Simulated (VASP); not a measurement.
# MoSe2 in VASP: further runs

One slab, MoSe2, is run at these levels: PBEsol; tasks: single point.

All numbers are computed with VASP 6.6.1; they aren't measurements. Logs are shortened: lines on timing, memory, paths and dates and some standing lists are left out, and cuts for length are marked.

**1. The slab as given**

The cell holds a slab with vacuum, 12 atoms: a = 3.271 Å, b = 3.271 Å, c = 34.914 Å, α = 90.00°, β = 90.00°, γ = 120.00°.

**2. Single point, PBEsol**

Input file INCAR:

```
SYSTEM = MoSe2
ALGO = Normal
EDIFF = 1E-6
ENCUT = 700
GGA = PS
ISIF = 2
ISMEAR = 0
LASPH = .TRUE.
LCHARG = .FALSE.
LREAL = .FALSE.
LWAVE = .FALSE.
NELM = 100
PREC = Accurate
SIGMA = 0.02
```

Input file KPOINTS:

```
k-points
0
G
  9 9 1
  0 0 0
```

Input file POSCAR:

```
MoSe2
1.0
    3.2708300000      0.0000000000      0.0000000000
   -1.6354100000      2.8326200000      0.0000000000
    0.0000000000      0.0000000000     34.9136300000
Mo Se
4 8
Direct
    0.6666700000      0.3333300000      0.9056000000
    0.6666700000      0.3333300000      0.2820400000
    0.3333300000      0.6666700000      0.7179600000
    0.3333300000      0.6666700000      0.0944000000
    0.3333300000      0.6666700000      0.9533300000
    0.3333300000      0.6666700000      0.3297000000
    0.6666700000      0.3333300000      0.7657000000
    0.6666700000      0.3333300000      0.1421300000
    0.3333300000      0.6666700000      0.8578700000
    0.3333300000      0.6666700000      0.2343000000
    0.6666700000      0.3333300000      0.6703000000
    0.6666700000      0.3333300000      0.0466700000
```

Potentials or basis: VASP PAW PBE potentials, release 64 (Mo_sv, Se).

Run with:

```sh
cat potpaw_PBE.64/Mo_sv/POTCAR potpaw_PBE.64/Se/POTCAR > POTCAR
mpirun -np 1 vasp_std > vasp.out
```

OUTCAR:

```text
SYSTEM = MoSe2
   EDIFF = 1E-6
   ENCUT = 700
   GGA = PS
   ISIF = 2
   ISMEAR = 0
   LASPH = .TRUE.
   LREAL = .FALSE.
   NELM = 100
   PREC = Accurate

 ion  position               nearest neighbor table
   1  0.667  0.333  0.906-   5 2.52   9 2.52   5 2.52   9 2.52   5 2.52   9 2.52
   2  0.667  0.333  0.282-   6 2.52   6 2.52   6 2.52  10 2.52  10 2.52  10 2.52
   3  0.333  0.667  0.718-  11 2.52  11 2.52  11 2.52   7 2.52   7 2.52   7 2.52
   4  0.333  0.667  0.094-   8 2.52  12 2.52   8 2.52  12 2.52   8 2.52  12 2.52
   5  0.333  0.667  0.953-   1 2.52   1 2.52   1 2.52
   6  0.333  0.667  0.330-   2 2.52   2 2.52   2 2.52
   7  0.667  0.333  0.766-   3 2.52   3 2.52   3 2.52
   8  0.667  0.333  0.142-   4 2.52   4 2.52   4 2.52
   9  0.333  0.667  0.858-   1 2.52   1 2.52   1 2.52
  10  0.333  0.667  0.234-   2 2.52   2 2.52   2 2.52
  11  0.667  0.333  0.670-   3 2.52   3 2.52   3 2.52
  12  0.667  0.333  0.047-   4 2.52   4 2.52   4 2.52

  LATTYP: Found a hexagonal cell.
 ALAT       =     3.2708300000
 C/A-ratio  =    10.6742417062

  Lattice vectors:

 A1 = (   3.2708300000,   0.0000000000,   0.0000000000)
 A2 = (  -1.6354100000,   2.8326200000,   0.0000000000)
 A3 = (   0.0000000000,   0.0000000000,  34.9136300000)

Analysis of symmetry for initial positions (statically):
=====================================================================
 Subroutine PRICEL returns:
 Original cell was already a primitive cell.

 Routine SETGRP: Setting up the symmetry group for a
 hexagonal supercell.

 Subroutine GETGRP returns: Found  4 space group operations
 (whereof  4 operations were pure point group operations)
 out of a pool of 24 trial point group operations.

The static configuration has the point symmetry C_2h.

Analysis of symmetry for dynamics (positions and initial velocities):
=====================================================================
 Subroutine PRICEL returns:
 Original cell was already a primitive cell.

 Routine SETGRP: Setting up the symmetry group for a
 hexagonal supercell.

 Subroutine GETGRP returns: Found  4 space group operations
 (whereof  4 operations were pure point group operations)
 out of a pool of 24 trial point group operations.

The dynamic configuration has the point symmetry C_2h.

 Subroutine INISYM returns: Found  4 space group operations
 (whereof  4 operations are pure point group operations),
 and found     1 'primitive' translations

----------------------------------------------------------------------------------------

                                     Primitive cell

  volume of cell :     323.4754

  direct lattice vectors                    reciprocal lattice vectors
     3.270830000  0.000000000  0.000000000     0.305732796  0.176514489  0.000000000
    -1.635410000  2.832620000  0.000000000     0.000000000  0.353030057  0.000000000
     0.000000000  0.000000000 34.913630000     0.000000000  0.000000000  0.028642109

  length of vectors
     3.270830000  3.270825879 34.913630000     0.353029612  0.353030057  0.028642109

  position of ions in fractional coordinates (direct lattice)
     0.666670000  0.333330000  0.905600000
     0.666670000  0.333330000  0.282040000
     0.333330000  0.666670000  0.717960000
     0.333330000  0.666670000  0.094400000
     0.333330000  0.666670000  0.953330000
     0.333330000  0.666670000  0.329700000
     0.666670000  0.333330000  0.765700000
     0.666670000  0.333330000  0.142130000
     0.333330000  0.666670000  0.857870000
     0.333330000  0.666670000  0.234300000
     0.666670000  0.333330000  0.670300000
     0.666670000  0.333330000  0.046670000

  ion indices of the primitive-cell ions
   primitive index   ion index
                 1           1
                 2           2
                 3           3
                 4           4
                 5           5
                 6           6
                 7           7
                 8           8
                 9           9
                10          10
                11          11
                12          12

----------------------------------------------------------------------------------------

 KPOINTS: k-points

Automatic generation of k-mesh.
 Grid dimensions read from file:
 generate k-points for:    9    9    1

 Generating k-lattice:

  Cartesian coordinates                     Fractional coordinates (reciprocal lattice)
     0.033970311  0.019612721  0.000000000     0.111111111  0.000000000  0.000000000
     0.000000000  0.039225562  0.000000000     0.000000000  0.111111111  0.000000000
     0.000000000  0.000000000  0.028642109     0.000000000  0.000000000  1.000000000

  Length of vectors
     0.039225512  0.039225562  0.028642109

  Shift w.r.t. Gamma in fractional coordinates (k-lattice)
     0.000000000  0.000000000  0.000000000

 Subroutine IBZKPT returns following result:
 ===========================================

 Found     25 irreducible k-points:

 Following reciprocal coordinates:
            Coordinates               Weight
  0.000000  0.000000  0.000000      1.000000
  0.111111 -0.000000  0.000000      4.000000
 -0.111111  0.111111  0.000000      2.000000
  0.222222 -0.000000  0.000000      4.000000
 -0.222222  0.222222  0.000000      2.000000
  0.333333 -0.000000  0.000000      4.000000
[... 16 lines left out ...]
 -0.222222 -0.444444  0.000000      4.000000
  0.444444  0.333333  0.000000      4.000000
   k-points           NKPTS =     25   k-points in BZ     NKDIM =     25   number of bands    NBANDS=     62
   number of dos      NEDOS =    301   number of ions     NIONS =     12
   total plane-waves  NPLWV = 250880
   dimension x,y,z NGX =    28 NGY =   28 NGZ =  320
   dimension x,y,z NGXF=    56 NGYF=   56 NGZF=  640
   ions per type =               4   8
   NGX,Y,Z   is equivalent  to a cutoff of  14.23, 14.23, 15.24 a.u.
   NGXF,Y,Z  is equivalent  to a cutoff of  28.46, 28.46, 30.47 a.u.
 SYSTEM =  MoSe2
   PREC   = accura    normal or accurate (medium, high low for compatibility)
   ISTART =      0    job   : 0-new  1-cont  2-samecut
   ICHARG =      2    charge: 1-file 2-atom 10-const
   ISPIN  =      1    spin polarized calculation?
   LNONCOLLINEAR =      F non collinear calculations
   LSORBIT =      F    spin-orbit coupling
   LASPH  =      T    aspherical Exc in radial PAW
   ENCUT  =  700.0 eV  51.45 Ry    7.17 a.u.   7.06  7.06 75.32*2*pi/ulx,y,z
   NELM   =    100;   NELMIN=  2; NELMDL= -5     # of ELM steps
   EDIFF  = 0.1E-05   stopping-criterion for ELM
   LREAL  =      F    real-space projection
   EDIFFG = 0.1E-04   stopping-criterion for IOM
   NSW    =      0    number of steps for IOM
   IBRION =     -1    ionic relax: 0-MD 1-quasi-New 2-CG
   NFREE  =      0    steps in history (QN), initial steepest desc. (CG)
   ISIF   =      2    stress and relaxation
   ISYM   =      2    0-nonsym 1-usesym 2-fastsym
   POTIM  = 0.5000    time-step for ionic-motion
   TEBEG  =    0.0;   TEEND  =   0.0 temperature during run
   PSTRESS=    0.0 pullay stress
   NELECT =     104.0000    total number of electrons
   NUPDOWN=      -1.0000    fix difference up-down
   EMIN   =  10.00;   EMAX   =-10.00  energy-range for DOS
   EFERMI =   0.00;   METHOD = LEGACY
   ISMEAR =     0;   SIGMA  =   0.02  broadening in eV -4-tet -1-fermi 0-gaus
   EFERMI_NEDOS =   21; number of points for ismear=-14 and -15
   IALGO  =     38    algorithm
   IMIX   =      4    mixing-type and parameters
     AMIX     =   0.40;   BMIX     =  1.00
     AMIX_MAG =   1.60;   BMIX_MAG =  1.00
  volume/ion in A,a.u.               =      26.96       181.91
  Fermi-wavevector in a.u.,A,eV,Ry     =   1.121516  2.119358 17.113386  1.257798
  Thomas-Fermi vector in A             =   2.258170
   LORBIT       =      0    0 simple, 1 ext, 2 COOP (PROOUT), +10 PAW based schemes
   GGA     = PS    functional components
   LHFCALC =     F    Hartree Fock is set to
   AEXX    =    0.0000 exact exchange contribution
   IVDW    =     0    specifies the selected vdW correction
   LEPSILON=     F    determine dielectric tensor
   LRPA    =     F    only Hartree local field effects (RPA)
 non-spin polarized calculation
 Gauss-broadening in eV      SIGMA  =   0.02
  energy-cutoff  :      700.00
  volume of cell :      323.48
 maximum number of plane-waves:     13657
   NGX = 15   NGY = 15   NGZ =151

 number of electron     104.0000009 magnetization

 Free energy of the ion-electron system (eV)
  ---------------------------------------------------
  ext. energy  EPLUGINS =         0.00000000
  ---------------------------------------------------
  free energy    TOTEN  =       -86.49045167 eV

  energy without entropy =      -86.49045167  energy(sigma->0) =      -86.49045167

 E-fermi :   3.4572     XC(G=0):  -8.3788

 val. band max:        3.3485183571   @ k =   0.0000   0.0000   0.0000
 cond. band min:       4.4511340812   @ k =  -0.1111   0.3333   0.0000
 fundamental gap:      1.1026157241
 Fermi energy:         3.4571583387

 k-point     1 :       0.0000    0.0000    0.0000
  band No.  band energies     occupation
      1     -57.5988      2.00000
      2     -57.5988      2.00000
      3     -57.5964      2.00000
      4     -57.5964      2.00000
      5     -31.8115      2.00000
      6     -31.8115      2.00000
[... 54 lines left out ...]
     61       6.2564      0.00000
     62       6.2724      0.00000

 k-point     2 :       0.1111   -0.0000    0.0000
  band No.  band energies     occupation
      1     -57.5957      2.00000
      2     -57.5957      2.00000
      3     -57.5933      2.00000
      4     -57.5933      2.00000
      5     -31.8044      2.00000
      6     -31.8043      2.00000
[... 54 lines left out ...]
     61       5.9689      0.00000
     62       6.0134      0.00000

 k-point     3 :      -0.1111    0.1111    0.0000
  band No.  band energies     occupation
      1     -57.5957      2.00000
      2     -57.5957      2.00000
      3     -57.5933      2.00000
      4     -57.5933      2.00000
      5     -31.8044      2.00000
      6     -31.8043      2.00000
[... 1354 lines left out ...]
     61       5.8734      0.00000
     62       5.9868      0.00000

 k-point    24 :       0.4444    0.3333    0.0000
  band No.  band energies     occupation
      1     -57.5703      2.00000
      2     -57.5703      2.00000
      3     -57.5679      2.00000
      4     -57.5679      2.00000
      5     -31.8403      2.00000
      6     -31.8403      2.00000
[... 54 lines left out ...]
     61       5.8735      0.00000
     62       5.9951      0.00000

 [... further k-points ...]

------------------------ aborting loop because EDIFF is reached ----------------------------------------

  FORCE on cell =-STRESS in cart. coord.  units (eV):
  Direction    XX          YY          ZZ          XY          YZ          ZX
  --------------------------------------------------------------------------------------
  -------------------------------------------------------------------------------------
  Total        0.0307088      0.0316498      0.0236864      0.0008150     -0.0000079      0.0000136
  in kB        0.1521011      0.1567617      0.1173192      0.0040366     -0.0000389      0.0000674
  external PRESSURE =       0.1420607 kB  Pullay stress =       0.0000000 kB

 VOLUME and BASIS-vectors are now :
 -----------------------------------------------------------------------------
  energy-cutoff  :      700.00
  volume of cell :      323.48
      direct lattice vectors                 reciprocal lattice vectors
     3.270830000  0.000000000  0.000000000     0.305732796  0.176514489  0.000000000
    -1.635410000  2.832620000  0.000000000     0.000000000  0.353030057  0.000000000
     0.000000000  0.000000000 34.913630000     0.000000000  0.000000000  0.028642109

 POSITION                                       TOTAL-FORCE (eV/Angst)
 -----------------------------------------------------------------------------------
      1.63543      0.94420     31.61778        -0.000578      0.000334      0.003530
      1.63543      0.94420      9.84704        -0.000582      0.000336      0.000143
     -0.00001      1.88842     25.06659         0.000582     -0.000336     -0.000143
     -0.00001      1.88842      3.29585         0.000578     -0.000334     -0.003530
     -0.00001      1.88842     33.28421         0.000290     -0.000167      0.005373
     -0.00001      1.88842     11.51102         0.000293     -0.000169      0.003956
      1.63543      0.94420     26.73337        -0.000289      0.000167      0.001252
      1.63543      0.94420      4.96227        -0.000289      0.000167      0.000206
     -0.00001      1.88842     29.95136         0.000289     -0.000167     -0.000206
     -0.00001      1.88842      8.18026         0.000289     -0.000167     -0.001252
      1.63543      0.94420     23.40261        -0.000293      0.000169     -0.003956
      1.63543      0.94420      1.62942        -0.000290      0.000167     -0.005373
 -----------------------------------------------------------------------------------
    total drift:                                0.000000      0.000000      0.000000

  FREE ENERGIE OF THE ION-ELECTRON SYSTEM (eV)
  ---------------------------------------------------
  free  energy   TOTEN  =       -86.4904516726 eV

  energy  without entropy=      -86.4904516726  energy(sigma->0) =      -86.49045167
```

Wall time 14 min (1 thread of Intel Xeon 6975P-C (Granite Rapids), shared host); peak memory 0.9 GiB.

Results:

```yaml
Free_energy: -86.4905 eV
Largest_force: 0.005 eV/Å
Band_gap_on_the_k_mesh: 1.10 eV, indirect (least direct gap 1.51 eV)
```

Forces in eV/Å, atoms in the order of the input:
```
Mo  -0.001  0.000  0.004
Mo  -0.001  0.000  0.000
Mo   0.001  0.000  0.000
Mo   0.001  0.000 -0.004
Se   0.000  0.000  0.005
Se   0.000  0.000  0.004
Se   0.000  0.000  0.001
Se   0.000  0.000  0.000
Se   0.000  0.000  0.000
Se   0.000  0.000 -0.001
Se   0.000  0.000 -0.004
Se   0.000  0.000 -0.005
```

Levels at points of the mesh, in eV from the valence-band top:
```
           k point  band 49  band 50  band 51  band 52  band 53  band 54  band 55  band 56
(0.00, 0.00, 0.00)    -0.88    -0.41    -0.13     0.00     2.69     2.69     2.70     2.70
```

Caveat: the PAW data sets were made with another functional, which shifts forces and pressure a little. PBEsol gaps usually lie below the measured ones, often by a third to a half.

**3. Single point, PBEsol**

INCAR: that of step 2 with these lines changed.

```diff
@@ -3,3 +3,3 @@
 EDIFF = 1E-6
-ENCUT = 700
+ENCUT = 520
 GGA = PS
```

Input file KPOINTS:

```
k-points
0
G
  12 12 1
  0 0 0
```

POSCAR is that of step 2.

Potentials or basis: VASP PAW PBE potentials, release 64 (Mo_sv, Se).

Run with:

```sh
cat potpaw_PBE.64/Mo_sv/POTCAR potpaw_PBE.64/Se/POTCAR > POTCAR
mpirun -np 1 vasp_std > vasp.out
```

OUTCAR:

```text
SYSTEM = MoSe2
   EDIFF = 1E-6
   ENCUT = 520
   GGA = PS
   ISIF = 2
   ISMEAR = 0
   LASPH = .TRUE.
   LREAL = .FALSE.
   NELM = 100
   PREC = Accurate

 ion  position               nearest neighbor table
   1  0.667  0.333  0.906-   5 2.52   9 2.52   5 2.52   9 2.52   5 2.52   9 2.52
   2  0.667  0.333  0.282-   6 2.52   6 2.52   6 2.52  10 2.52  10 2.52  10 2.52
   3  0.333  0.667  0.718-  11 2.52  11 2.52  11 2.52   7 2.52   7 2.52   7 2.52
   4  0.333  0.667  0.094-   8 2.52  12 2.52   8 2.52  12 2.52   8 2.52  12 2.52
   5  0.333  0.667  0.953-   1 2.52   1 2.52   1 2.52
   6  0.333  0.667  0.330-   2 2.52   2 2.52   2 2.52
   7  0.667  0.333  0.766-   3 2.52   3 2.52   3 2.52
   8  0.667  0.333  0.142-   4 2.52   4 2.52   4 2.52
   9  0.333  0.667  0.858-   1 2.52   1 2.52   1 2.52
  10  0.333  0.667  0.234-   2 2.52   2 2.52   2 2.52
  11  0.667  0.333  0.670-   3 2.52   3 2.52   3 2.52
  12  0.667  0.333  0.047-   4 2.52   4 2.52   4 2.52

  LATTYP: Found a hexagonal cell.
 ALAT       =     3.2708300000
 C/A-ratio  =    10.6742417062

  Lattice vectors:

[... 205 lines left out ...]

 k-point     1 :       0.0000    0.0000    0.0000
  band No.  band energies     occupation
      1     -57.5987      2.00000
      2     -57.5987      2.00000
      3     -57.5964      2.00000
      4     -57.5964      2.00000
      5     -31.8104      2.00000
      6     -31.8103      2.00000
[... 1549 lines left out ...]
     61       5.9535      0.00000
     62       6.1925      0.00000

 [... further k-points ...]
[... 5 lines left out ...]
  --------------------------------------------------------------------------------------
  -------------------------------------------------------------------------------------
  Total        0.0291512      0.0300969      0.0211496      0.0008191     -0.0000066      0.0000116
  in kB        0.1443861      0.1490702      0.1047543      0.0040570     -0.0000328      0.0000572
  external PRESSURE =       0.1327369 kB  Pullay stress =       0.0000000 kB

 VOLUME and BASIS-vectors are now :
 -----------------------------------------------------------------------------
  energy-cutoff  :      520.00
  volume of cell :      323.48
      direct lattice vectors                 reciprocal lattice vectors
     3.270830000  0.000000000  0.000000000     0.305732796  0.176514489  0.000000000
    -1.635410000  2.832620000  0.000000000     0.000000000  0.353030057  0.000000000
     0.000000000  0.000000000 34.913630000     0.000000000  0.000000000  0.028642109

 POSITION                                       TOTAL-FORCE (eV/Angst)
 -----------------------------------------------------------------------------------
      1.63543      0.94420     31.61778        -0.000578      0.000334      0.003696
      1.63543      0.94420      9.84704        -0.000581      0.000336      0.000778
     -0.00001      1.88842     25.06659         0.000581     -0.000336     -0.000778
     -0.00001      1.88842      3.29585         0.000578     -0.000334     -0.003696
     -0.00001      1.88842     33.28421         0.000289     -0.000167      0.006613
     -0.00001      1.88842     11.51102         0.000292     -0.000169      0.004817
      1.63543      0.94420     26.73337        -0.000289      0.000167      0.002332
      1.63543      0.94420      4.96227        -0.000289      0.000167      0.001371
     -0.00001      1.88842     29.95136         0.000289     -0.000167     -0.001371
     -0.00001      1.88842      8.18026         0.000289     -0.000167     -0.002332
      1.63543      0.94420     23.40261        -0.000292      0.000169     -0.004817
      1.63543      0.94420      1.62942        -0.000289      0.000167     -0.006613
 -----------------------------------------------------------------------------------
    total drift:                                0.000000      0.000000      0.000000

  FREE ENERGIE OF THE ION-ELECTRON SYSTEM (eV)
  ---------------------------------------------------
  free  energy   TOTEN  =       -86.4880024295 eV

  energy  without entropy=      -86.4880024295  energy(sigma->0) =      -86.48800243
```

Run time: 12 min. Hardware: 1 thread of Intel Xeon 6975P-C (Granite Rapids), shared host; peak memory 0.81 GiB.

Results:

```
Free energy            : -86.4880 eV
Largest force          : 0.007 eV/Å
Band gap on the k mesh : 1.03 eV, indirect (least direct gap 1.51 eV)
```

Forces on the atoms (eV/Å):
```
Mo  -0.001  0.000  0.004
Mo  -0.001  0.000  0.001
Mo   0.001  0.000 -0.001
Mo   0.001  0.000 -0.004
Se   0.000  0.000  0.007
Se   0.000  0.000  0.005
Se   0.000  0.000  0.002
Se   0.000  0.000  0.001
Se   0.000  0.000 -0.001
Se   0.000  0.000 -0.002
Se   0.000  0.000 -0.005
Se   0.000  0.000 -0.007
```

Levels at points of the mesh, in eV from the valence-band top:
| k point | band 49 | band 50 | band 51 | band 52 | band 53 | band 54 | band 55 | band 56 |
| --- | --- | --- | --- | --- | --- | --- | --- | --- |
| (0.00, 0.00, 0.00) | -0.88 | -0.41 | -0.13 | 0.00 | 2.69 | 2.69 | 2.70 | 2.70 |
| (0.50, 0.00, 0.00) | -0.94 | -0.89 | -0.82 | -0.78 | 1.74 | 1.75 | 1.76 | 1.77 |
| (0.50, 0.50, 0.00) | -0.94 | -0.89 | -0.82 | -0.78 | 1.74 | 1.75 | 1.76 | 1.77 |

Caveat: the PAW data sets were made with another functional, which shifts forces and pressure a little. A hybrid or GW would open this gap; PBEsol tends to underestimate it.

[end of part 1 of 2]
